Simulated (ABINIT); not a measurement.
Runs of ABINIT 10.8.3 (patched build) on Li2O. The structure is cubic, space group Fm-3m (No. 225). Conventional cell: a = 4.654 Å, b = 4.654 Å, c = 4.654 Å, α = 90.00°, β = 90.00°, γ = 90.00°. Around O (site symmetry m-3m) lie 8 Li at 2.02 Å. Around Li (site symmetry -43m) lie 4 O at 2.02 Å. The cell comes from a database or a generator and needn't be the stable form of this composition.

| share of exact exchange | gap on the mesh (eV) |
| --- | --- |
| 0.25 | 7.26 |
| 0.05 | (a) |
| 0.35 | 8.20 |
| 0.15 | 6.33 |

Alike in all rows: task single point; level PBE0; potentials or basis SPMS NC PBE v1.0; no spin polarisation; cell as given; k mesh 6 × 6 × 6; cutoff (eV) 952; smearing fermi-dirac 0.05 eV.

Task: Fill in the values left out.

Result: (a) 5.41.

Caveats: exact exchange is summed on a coarse mesh, which widens gaps by tenths of an eV.

A k mesh can miss the band edges.

Timing: 4 timed runs behind this (PBE0 single point; inputs of 3 atoms) took 1.7 to 4.3 min of wall time each, on 4 MPI ranks of Arm Neoverse V2. Launch command: `mpirun --bind-to none -np 4 abinit run.abi > log 2>&1`. The hosts were shared with other jobs, which can slow a run.
